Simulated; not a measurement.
Level of theory: DFT PBE, scalar-relativistic, plane waves, PAW. Settings: cutoff 420 eV, Γ-centred meshes spaced at most about 0.3 Å⁻¹ (2π included), Gaussian smearing. No spin polarisation.

All energies are static (0 K, no zero-point motion).

Compare these two cells of SnCl2, each relaxed at this level.

A. Space group R-3m (No. 166), trigonal, a = 4.307 Å, c = 19.419 Å. Sn has 6 Cl at 2.89 Å; Cl is surrounded by 3 Sn at 2.89 Å.

B. Space group Pmmn (No. 59), orthorhombic, a = 4.893 Å, b = 7.016 Å, c = 5.432 Å. Around Sn lie 2 Cl at 2.69 Å and 4 Cl at 3.05 Å; Cl is surrounded by 1 Sn at 2.69 Å and 2 Sn at 3.05 Å.

**Question.** Which is lower in energy, and by how much?

**Answer.** A is lower, by 4 meV/atom. A has the cadmium chloride type, space group R-3m (No. 166), 34.7 Å³/atom and a gap of 2.34 eV on its mesh; B has space group Pmmn (No. 59), 31.1 Å³/atom and a gap of 2.99 eV. Counting Cl atoms around Sn (those within 1.25 times the shortest such distance or 1.15 times the sum of covalent radii, 1.27 where that leaves under three; a plus sign parts nearer from farther groups; the shortest distance is added where it exceeds 1.18 times the sum of covalent radii), A has Sn 6 from 2.9 Å and B has Sn 2+4. Both come from invented guesses. The lowest form computed isn't among them: it has space group Pnma (No. 62), 30.7 Å³/atom, is reached from a cell as deposited in COD and lies 26 meV/atom below the best shown.

Weakly bound directions are ill-defined at this level, which has no dispersion term (R-3m, Pmmn), and this can change margins and order among such cells. Kohn–Sham gaps at this level usually fall short of measured ones. Cells relaxed within their symmetry can be saddle points. Some types were kept out of the candidates beforehand, so the set may lack a known form.
